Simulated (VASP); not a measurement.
# Mn3Si (Fm-3m) in VASP: notebook

The runs below take Mn3Si through single point, with PBE.

Program: VASP 6.6.1. These are calculated values, not measurements. Logs are shortened: lines on timing, memory, paths and dates and some standing lists are left out, and cuts for length are marked.

### 1 The crystal as given

The structure is cubic, space group Fm-3m (No. 225). The conventional cell has a = 5.571 Å, b = 5.571 Å, c = 5.571 Å, α = 90.00°, β = 90.00°, γ = 90.00°. Around Mn (site symmetry m-3m) lie 8 Mn at 2.41 Å. Mn (site symmetry -43m) is surrounded by 4 Mn at 2.41 Å and 4 Si at 2.41 Å. Around Si (site symmetry m-3m) lie 8 Mn at 2.41 Å.

### 2 Single point, PBE

INCAR reads:

```
PREC     = Accurate       # precision mode
ENCUT    = 520            # plane-wave cutoff, eV
EDIFF    = 1E-7           # SCF threshold, eV
ISMEAR   = 0              # smearing method
SIGMA    = 0.05           # smearing width, eV
LREAL    = False          # projectors in reciprocal space
LASPH    = True           # aspherical terms in the spheres
NELM     = 100            # most SCF steps
ALGO     = Normal         # electronic algorithm
ISIF     = 2              # what is computed and relaxed
LWAVE    = False          # write WAVECAR
LCHARG   = False          # write CHGCAR
GGA      = PE             # functional
NBANDS   = 30             # bands
```

KPOINTS reads:

```
regular mesh
0
Gamma
  12 12 12
```

POSCAR reads:

```
Mn3Si
1.0
    0.0000000000      2.7855753091      2.7855753091
    2.7855753091      0.0000000000      2.7855753091
    2.7855753091      2.7855753091      0.0000000000
Mn Si
3 1
Direct
    0.5000000000      0.5000000000      0.5000000000
    0.2500000000      0.2500000000      0.2500000000
    0.7500000000      0.7500000000      0.7500000000
    0.0000000000      0.0000000000      0.0000000000
```

Potentials or basis: VASP PAW PBE potentials, release 64 (Mn_pv, Si).

Run with:

```bash
cat potpaw_PBE.64/Mn_pv/POTCAR potpaw_PBE.64/Si/POTCAR > POTCAR
mpirun -np 1 vasp_std > vasp.out
```

OUTCAR:

```text
PREC = Accurate
   ENCUT = 520
   EDIFF = 1E-7
   ISMEAR = 0
   LREAL = False
   LASPH = True
   NELM = 100
   ISIF = 2
   GGA = PE

 ion  position               nearest neighbor table
   1  0.500  0.500  0.500-   2 2.41   2 2.41   2 2.41   2 2.41   3 2.41   3 2.41   3 2.41   3 2.41
                             4 2.79   4 2.79   4 2.79   4 2.79   4 2.79   4 2.79
   2  0.250  0.250  0.250-   4 2.41   4 2.41   4 2.41   1 2.41   4 2.41   1 2.41   1 2.41   1 2.41
                             3 2.79   3 2.79   3 2.79   3 2.79   3 2.79   3 2.79
   3  0.750  0.750  0.750-   1 2.41   1 2.41   1 2.41   1 2.41   4 2.41   4 2.41   4 2.41   4 2.41
                             2 2.79   2 2.79   2 2.79   2 2.79   2 2.79   2 2.79
   4  0.000  0.000  0.000-   3 2.41   3 2.41   3 2.41   2 2.41   3 2.41   2 2.41   2 2.41   2 2.41
                             1 2.79   1 2.79   1 2.79   1 2.79   1 2.79   1 2.79

  LATTYP: Found a face centered cubic cell.
 ALAT       =     5.5711506182

  Lattice vectors:

 A1 = (   0.0000000000,   2.7855753091,   2.7855753091)
 A2 = (   2.7855753091,   0.0000000000,   2.7855753091)
 A3 = (   2.7855753091,   2.7855753091,   0.0000000000)

Analysis of symmetry for initial positions (statically):
=====================================================================
 Subroutine PRICEL returns:
 Original cell was already a primitive cell.

 Routine SETGRP: Setting up the symmetry group for a
 face centered cubic supercell.

 Subroutine GETGRP returns: Found 48 space group operations
 (whereof 48 operations were pure point group operations)
 out of a pool of 48 trial point group operations.

The static configuration has the point symmetry O_h .

Analysis of symmetry for dynamics (positions and initial velocities):
=====================================================================
 Subroutine PRICEL returns:
 Original cell was already a primitive cell.

 Routine SETGRP: Setting up the symmetry group for a
 face centered cubic supercell.

 Subroutine GETGRP returns: Found 48 space group operations
 (whereof 48 operations were pure point group operations)
 out of a pool of 48 trial point group operations.

The dynamic configuration has the point symmetry O_h .

 Subroutine INISYM returns: Found 48 space group operations
 (whereof 48 operations are pure point group operations),
 and found     1 'primitive' translations

----------------------------------------------------------------------------------------

                                     Primitive cell

  volume of cell :      43.2290

  direct lattice vectors                    reciprocal lattice vectors
     0.000000000  2.785575309  2.785575309    -0.179496134  0.179496134  0.179496134
     2.785575309  0.000000000  2.785575309     0.179496134 -0.179496134  0.179496134
     2.785575309  2.785575309  0.000000000     0.179496134  0.179496134 -0.179496134

  length of vectors
     3.939398381  3.939398381  3.939398381     0.310896425  0.310896425  0.310896425

  position of ions in fractional coordinates (direct lattice)
     0.500000000  0.500000000  0.500000000
     0.250000000  0.250000000  0.250000000
     0.750000000  0.750000000  0.750000000
     0.000000000  0.000000000  0.000000000

  ion indices of the primitive-cell ions
   primitive index   ion index
                 1           1
                 2           2
                 3           3
                 4           4

----------------------------------------------------------------------------------------

 KPOINTS: regular mesh

Automatic generation of k-mesh.
 Grid dimensions read from file:
 generate k-points for:   12   12   12

 Generating k-lattice:

  Cartesian coordinates                     Fractional coordinates (reciprocal lattice)
    -0.014958011  0.014958011  0.014958011     0.083333333  0.000000000  0.000000000
     0.014958011 -0.014958011  0.014958011     0.000000000  0.083333333  0.000000000
     0.014958011  0.014958011 -0.014958011     0.000000000  0.000000000  0.083333333

  Length of vectors
     0.025908035  0.025908035  0.025908035

  Shift w.r.t. Gamma in fractional coordinates (k-lattice)
     0.000000000  0.000000000  0.000000000

 Subroutine IBZKPT returns following result:
 ===========================================

 Found     72 irreducible k-points:

 Following reciprocal coordinates:
            Coordinates               Weight
  0.000000  0.000000  0.000000      1.000000
  0.083333  0.000000  0.000000      8.000000
  0.166667  0.000000  0.000000      8.000000
  0.250000  0.000000  0.000000      8.000000
  0.333333  0.000000  0.000000      8.000000
  0.416667  0.000000  0.000000      8.000000
[... 16 lines left out ...]
  0.500000  0.166667  0.000000     24.000000
 -0.416667  0.166667  0.000000     24.000000
 [... further k-points ...]
   k-points           NKPTS =     72   k-points in BZ     NKDIM =     72   number of bands    NBANDS=     30
   number of dos      NEDOS =    301   number of ions     NIONS =      4
   total plane-waves  NPLWV =  27000
   dimension x,y,z NGX =    30 NGY =   30 NGZ =   30
   dimension x,y,z NGXF=    60 NGYF=   60 NGZF=   60
   ions per type =               3   1
   NGX,Y,Z   is equivalent  to a cutoff of  12.66, 12.66, 12.66 a.u.
   NGXF,Y,Z  is equivalent  to a cutoff of  25.32, 25.32, 25.32 a.u.
 SYSTEM =  unknown system
   PREC   = accura    normal or accurate (medium, high low for compatibility)
   ISTART =      0    job   : 0-new  1-cont  2-samecut
   ICHARG =      2    charge: 1-file 2-atom 10-const
   ISPIN  =      1    spin polarized calculation?
   LNONCOLLINEAR =      F non collinear calculations
   LSORBIT =      F    spin-orbit coupling
   LASPH  =      T    aspherical Exc in radial PAW
   ENCUT  =  520.0 eV  38.22 Ry    6.18 a.u.   7.32  7.32  7.32*2*pi/ulx,y,z
   NELM   =    100;   NELMIN=  2; NELMDL= -5     # of ELM steps
   EDIFF  = 0.1E-06   stopping-criterion for ELM
   LREAL  =      F    real-space projection
   EDIFFG = 0.1E-05   stopping-criterion for IOM
   NSW    =      0    number of steps for IOM
   IBRION =     -1    ionic relax: 0-MD 1-quasi-New 2-CG
   NFREE  =      0    steps in history (QN), initial steepest desc. (CG)
   ISIF   =      2    stress and relaxation
   ISYM   =      2    0-nonsym 1-usesym 2-fastsym
   POTIM  = 0.5000    time-step for ionic-motion
   TEBEG  =    0.0;   TEEND  =   0.0 temperature during run
   PSTRESS=    0.0 pullay stress
   NELECT =      43.0000    total number of electrons
   NUPDOWN=      -1.0000    fix difference up-down
   EMIN   =  10.00;   EMAX   =-10.00  energy-range for DOS
   EFERMI =   0.00;   METHOD = LEGACY
   ISMEAR =     0;   SIGMA  =   0.05  broadening in eV -4-tet -1-fermi 0-gaus
   EFERMI_NEDOS =   21; number of points for ismear=-14 and -15
   IALGO  =     38    algorithm
   IMIX   =      4    mixing-type and parameters
     AMIX     =   0.40;   BMIX     =  1.00
     AMIX_MAG =   1.60;   BMIX_MAG =  1.00
  volume/ion in A,a.u.               =      10.81        72.93
  Fermi-wavevector in a.u.,A,eV,Ry     =   1.634203  3.088196 36.335996  2.670620
  Thomas-Fermi vector in A             =   2.725881
   LORBIT       =      0    0 simple, 1 ext, 2 COOP (PROOUT), +10 PAW based schemes
   GGA     = PE    functional components
   LHFCALC =     F    Hartree Fock is set to
   AEXX    =    0.0000 exact exchange contribution
   IVDW    =     0    specifies the selected vdW correction
   LEPSILON=     F    determine dielectric tensor
   LRPA    =     F    only Hartree local field effects (RPA)
 non-spin polarized calculation
 Gauss-broadening in eV      SIGMA  =   0.05
  energy-cutoff  :      520.00
  volume of cell :       43.23
 maximum number of plane-waves:      1211
 NGX is ok and might be reduce to    30
   NGX = 15   NGY = 15   NGZ = 15

 number of electron      42.9999969 magnetization

 Free energy of the ion-electron system (eV)
  ---------------------------------------------------
  ext. energy  EPLUGINS =         0.00000000
  ---------------------------------------------------
  free energy    TOTEN  =       -33.30498906 eV

  energy without entropy =      -33.29797365  energy(sigma->0) =      -33.30148135

 E-fermi :  11.4329     XC(G=0): -13.5768

 val. band max:       11.4307292055   @ k =   0.1667   0.0000   0.0000
 cond. band min:      11.4414295396   @ k =   0.1667   0.1667   0.0000
 fundamental gap:      0.0107003341
 Fermi energy:        11.4329227427

 k-point     1 :       0.0000    0.0000    0.0000
  band No.  band energies     occupation
      1     -37.0766      2.00000
      2     -37.0766      2.00000
      3     -37.0766      2.00000
      4     -36.4437      2.00000
      5     -36.4437      2.00000
      6     -36.4437      2.00000
[... 22 lines left out ...]
     29      16.3312      0.00000
     30      17.8670      0.00000

 k-point     2 :       0.0833    0.0000    0.0000
  band No.  band energies     occupation
      1     -37.0783      2.00000
      2     -37.0783      2.00000
      3     -37.0775      2.00000
      4     -36.4405      2.00000
      5     -36.4405      2.00000
      6     -36.4368      2.00000
[... 22 lines left out ...]
     29      16.5497      0.00000
     30      17.5958      0.00000

 k-point     3 :       0.1667    0.0000    0.0000
  band No.  band energies     occupation
      1     -37.0832      2.00000
      2     -37.0832      2.00000
      3     -37.0793      2.00000
      4     -36.4319      2.00000
      5     -36.4319      2.00000
      6     -36.4184      2.00000
[... 22 lines left out ...]
     29      16.2731      0.00000
     30      17.8654      0.00000

 k-point     4 :       0.2500    0.0000    0.0000
  band No.  band energies     occupation
      1     -37.0896      2.00000
      2     -37.0896      2.00000
      3     -37.0805      2.00000
      4     -36.4196      2.00000
      5     -36.4196      2.00000
      6     -36.3942      2.00000
[... 616 lines left out ...]
     29      16.9776      0.00000
     30      18.6116      0.00000

 k-point    23 :       0.5000    0.1667    0.0000
  band No.  band energies     occupation
      1     -37.1107      2.00000
      2     -37.1021      2.00000
      3     -37.0766      2.00000
      4     -36.4181      2.00000
      5     -36.3818      2.00000
      6     -36.3816      2.00000
[... 22 lines left out ...]
     29      16.8512      0.00000
     30      18.6518      0.00000

 k-point    24 :      -0.4167    0.1667    0.0000
  band No.  band energies     occupation
      1     -37.1081      2.00000
      2     -37.0996      2.00000
      3     -37.0822      2.00000
      4     -36.4189      2.00000
      5     -36.3817      2.00000
      6     -36.3786      2.00000
[... 22 lines left out ...]
     29      16.7459      0.00000
     30      18.6989      0.00000

 [... further k-points ...]

------------------------ aborting loop because EDIFF is reached ----------------------------------------

  FORCE on cell =-STRESS in cart. coord.  units (eV):
  Direction    XX          YY          ZZ          XY          YZ          ZX
  --------------------------------------------------------------------------------------
  -------------------------------------------------------------------------------------
  Total       -0.0132738     -0.0132738     -0.0132738      0.0000000     -0.0000000      0.0000000
  in kB       -0.4919601     -0.4919601     -0.4919601      0.0000000     -0.0000000      0.0000000
  external PRESSURE =      -0.4919601 kB  Pullay stress =       0.0000000 kB

 VOLUME and BASIS-vectors are now :
 -----------------------------------------------------------------------------
  energy-cutoff  :      520.00
  volume of cell :       43.23
      direct lattice vectors                 reciprocal lattice vectors
     0.000000000  2.785575309  2.785575309    -0.179496134  0.179496134  0.179496134
     2.785575309  0.000000000  2.785575309     0.179496134 -0.179496134  0.179496134
     2.785575309  2.785575309  0.000000000     0.179496134  0.179496134 -0.179496134

 POSITION                                       TOTAL-FORCE (eV/Angst)
 -----------------------------------------------------------------------------------
      2.78558      2.78558      2.78558         0.000000      0.000000     -0.000000
      1.39279      1.39279      1.39279        -0.000000      0.000000      0.000000
      4.17836      4.17836      4.17836        -0.000000     -0.000000     -0.000000
      0.00000      0.00000      0.00000         0.000000      0.000000     -0.000000
 -----------------------------------------------------------------------------------
    total drift:                                0.000000     -0.000000      0.000000

  FREE ENERGIE OF THE ION-ELECTRON SYSTEM (eV)
  ---------------------------------------------------
  free  energy   TOTEN  =       -33.3049890582 eV

  energy  without entropy=      -33.2979736506  energy(sigma->0) =      -33.30148135
```

Wall time 2.3 min (1 thread of Intel Xeon Platinum 8488C (Sapphire Rapids), shared host); peak memory 0.21 GiB.

What came out:

| Property | Result |
| --- | --- |
| Free energy | -33.3050 eV |
| Pressure | 0.0 GPa |
| Band gap on the k mesh | none (metal or under the smearing width) |

Levels at points of the mesh, in eV from the Fermi level:
```csv
k point,band 19,band 20,band 21,band 22,band 23,band 24
"(0.00, 0.00, 0.00)",0.33,0.33,0.33,0.50,0.50,1.12
"(0.50, 0.00, 0.00)",-0.97,-0.97,-0.93,0.37,0.37,0.60
"(0.50, 0.50, 0.00)",-1.38,-0.55,-0.55,0.05,0.31,0.37
```

Spin polarisation is off, so any magnetic state and its effect on volume and gap are missing.

### 3 Single point, PBE

This run uses another cell than the first one, of 11.71 Å³/atom, 1.083 times its volume.

INCAR reads:

```
SYSTEM = Mn3Si
ALGO     = Normal         ! electronic algorithm
EDIFF    = 1E-7           ! SCF threshold, eV
ENCUT    = 520            ! plane-wave cutoff, eV
GGA      = PE             ! functional
ISIF     = 2              ! what is computed and relaxed
ISMEAR   = 0              ! smearing method
LASPH    = .True.         ! aspherical terms in the spheres
LCHARG   = .False.        ! write CHGCAR
LREAL    = .False.        ! projectors in reciprocal space
LWAVE    = .False.        ! write WAVECAR
NBANDS   = 30             ! bands
NELM     = 100            ! most SCF steps
PREC     = Accurate       ! precision mode
SIGMA    = 0.05           ! smearing width, eV
```

KPOINTS reads:

```
k-points
0
Gamma
  12 12 12
  0 0 0
```

POSCAR reads:

```
Mn3Si
1.0
    0.0000000000      2.8610000000      2.8610000000
    2.8610000000      0.0000000000      2.8610000000
    2.8610000000      2.8610000000      0.0000000000
Mn Si
3 1
Direct
    0.5000000000      0.5000000000      0.5000000000
    0.2500000000      0.2500000000      0.2500000000
    0.7500000000      0.7500000000      0.7500000000
    0.0000000000      0.0000000000      0.0000000000
```

Potentials or basis: VASP PAW PBE potentials, release 64 (Mn_pv, Si).

Run with:

```bash
cat potpaw_PBE.64/Mn_pv/POTCAR potpaw_PBE.64/Si/POTCAR > POTCAR
mpirun -np 1 vasp_std > vasp.out
```

Run time: 2.1 min. Hardware: 1 thread of Intel Xeon Platinum 8488C (Sapphire Rapids), shared host; peak memory 0.21 GiB.

The run converged. Its results:

* Free energy: -33.0929 eV
* Pressure: -17.6 GPa
* Band gap on the k mesh: none (metal or under the smearing width)

Levels at points of the mesh, in eV from the Fermi level:
| k point | band 19 | band 20 | band 21 | band 22 | band 23 | band 24 |
| --- | --- | --- | --- | --- | --- | --- |
| (0.00, 0.00, 0.00) | 0.31 | 0.31 | 0.31 | 0.45 | 0.45 | 1.00 |
| (0.50, 0.00, 0.00) | -0.85 | -0.84 | -0.84 | 0.33 | 0.33 | 0.54 |
| (0.50, 0.50, 0.00) | -1.19 | -0.52 | -0.52 | 0.01 | 0.28 | 0.34 |

Caveat: so large a pressure means that the cell lies far from this level's equilibrium, or that cutoff or potentials fall short.
